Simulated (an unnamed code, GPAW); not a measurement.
Given: the input of a run of the unnamed code on BW. The cell comes from a database or a generator and needn't be the stable form of this composition.

Contents of input.yaml:

```yaml
crystal:
  lattice:
    - [1.58090606, -4.24111568, 0.0]
    - [1.58090606, 4.24111568, 0.0]
    - [0.0, 0.0, 3.0951265]
  atoms:
    - { symbol: W, position: [0.14461477, 0.85538523, 0.25] }
    - { symbol: W, position: [0.85538523, 0.14461477, 0.75] }
    - { symbol: B, position: [0.43897816, 0.56102184, 0.25] }
    - { symbol: B, position: [0.56102184, 0.43897816, 0.75] }
kpoints:
  mp_grid: { grid: [9, 9, 9] }
scf:
  occupations: { method: fermi_dirac, width: 0.05 }
hamiltonian:
  xc: pbesol
  pseudopotentials: { kind: all_electron, lapw: { basis_error: 0.001 } }
output:
  forces: true
  stress: true
  eigenvalues: true
  populations: true
```

Potentials or basis: all-electron LAPW, scalar-relativistic.

Command:

```bash
$ dft run input.yaml --threads 2 --pin off --max-ram 8192MiB --backend cpu --events-out ev --progress --plain --runs-dir out
```

Q: Set up the same calculation for GPAW 26.7.0 (ASE script). Potentials or basis there: PAW data sets generated for this functional, cutoff 800 eV.

A: As run (cutoffs and basis follow the program's own potentials, and thresholds, step limits or extra output files can differ):

run.py

```python
from ase import Atoms
from ase.dft.bandgap import bandgap
from ase.io import write
from ase.units import GPa
from gpaw import GPAW, PW, setup_paths

setup_paths.insert(0, '.')

atoms = Atoms(['W', 'W', 'B', 'B'],
              cell=[[1.58090606, -4.24111568, 0.0],
                    [1.58090606, 4.24111568, 0.0],
                    [0.0, 0.0, 3.0951265]],
              scaled_positions=[[0.14461477, 0.85538523, 0.25],
                                [0.85538523, 0.14461477, 0.75],
                                [0.43897816, 0.56102184, 0.25],
                                [0.56102184, 0.43897816, 0.75]],
              pbc=True)

calc = GPAW(mode=PW(800),
            xc='PBEsol',
            kpts={'size': (9, 9, 9), 'gamma': True},
            occupations={'name': 'fermi-dirac', 'width': 0.05},
            nbands=33,
            convergence={'density': 1e-05, 'energy': 1e-05},
            maxiter=150,
            txt='gpaw.txt')
atoms.calc = calc
energy = atoms.get_potential_energy()
forces = atoms.get_forces()
stress = atoms.get_stress()
calc.write('gs.gpw')
write('result.traj', atoms)
print(f'Energy: {energy:.6f} eV')
print('Forces (eV/A):')
print(forces.round(4))
print('Stress (GPa):', (stress / GPa).round(3))
print('Fermi level:', round(calc.get_fermi_level(), 4), 'eV')
print(f'Gap: {bandgap(calc)[0]:.4f} eV, direct: {bandgap(calc, direct=True)[0]:.4f} eV')
```

Potentials or basis: PAW data sets generated in the run's folder for this functional, pw.

Run with:

```console
$ gpaw-setup -f PBEsol B W
$ OMP_NUM_THREADS=1 python run.py
```

Both were run:

|  | unnamed code | GPAW |
| --- | --- | --- |
| Pressure | -3.9 GPa | -4.2 GPa |

Where the unnamed code's input types no cutoff or centring, it takes its own default and a Γ-centred mesh.

Pressure is positive in compression.

Wall times with 4 atoms in the input: PBEsol single point in the unnamed code, 45 s on 2 threads, on Arm Neoverse V2. Time covers all that its run computed. The hosts were shared, so the times are rough. The unnamed code was a development build.
